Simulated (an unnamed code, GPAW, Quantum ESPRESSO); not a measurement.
NbRu: programs and potentials compared

```
Ru Nb
1.0
     3.00000    0.00000    0.00000
     0.00000    3.00000    0.00000
     0.00000    0.00000    3.38000
Ru Nb
1 1
Direct
  0.50000 0.50000 0.50000
  0.00000 0.00000 0.00000
```

Alike in all runs: task band structure; functional PBEsol; k mesh 9 × 9 × 8; occupations fermi-dirac, width 0.05 eV; no spin polarisation; no spin-orbit coupling. Pressure is positive in compression and, in plane waves, holds the error of the finite cutoff, which the unnamed code's Pulay term estimates and takes out.

```tsv
program and potentials	plane-wave cutoff (eV)	notes	pressure (GPa)
Quantum ESPRESSO, GBRV 1.5 PBEsol	612	-	?
GPAW, PAW data sets generated for this functional	600	-	3.72
Quantum ESPRESSO, PseudoDojo 0.4.1 SR PBEsol standard	1143	-	5.04
unnamed code, PAW datasets made for the crystal	260	-	4.62
unnamed code, all-electron LAPW, scalar-relativistic	-	-	4.61
```

Estimate from the other rows what the run with Quantum ESPRESSO, GBRV 1.5 PBEsol gave.

Pressure 4.05 GPa. The other rows, which needn't bracket it: pressure 3.72 to 5.04.

The unnamed code was a development build. The version of Quantum ESPRESSO was 7.5.
